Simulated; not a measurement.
The calculation used an electronic-structure code, DFT LDA, scalar-relativistic, plane waves, PAW. Cutoff 420 eV, Γ-centred k meshes of 216 to 2048 points, fixed occupations in insulators, in metals Fermi–Dirac smearing of 0.15 eV (Gaussian, 0.2 eV, where magnetic), no spin polarisation. Some cells are trial structures made by swapping elements. Values of metals depend on mesh and smearing. Spin–orbit coupling is left out. Each crystal stands at its own equilibrium volume, in the symmetry named.

Q: Order these crystals by the Debye temperature from the elastic constants, lowest first.
A. FeSi2 (P4/mmm, 3 atoms in the cell, 12.0 Å³/atom, Fe next to 8 Si and 4 Fe)
B. In2O (P-3m1, 6 atoms in the cell, 19.5 Å³/atom, O next to 4 In)
C. ZnSe (F-43m, 2 atoms in the cell, 21.5 Å³/atom, Zn next to 4 Se)
D. PbI2 (Fm-3m, 3 atoms in the cell, 37.8 Å³/atom, Pb next to 8 I)

A: D (114 K), B (163 K), C (284 K), A (736 K).

Run times: 4 timed runs behind this (LDA elastic-constant; inputs of 2 to 6 atoms) needed 7.3 s to 8.9 min of wall time each, on 1 to 4 threads of Arm Neoverse V2 or Intel Xeon 6975P-C (Granite Rapids), where recorded. Some hosts were shared, and the program was a development build.
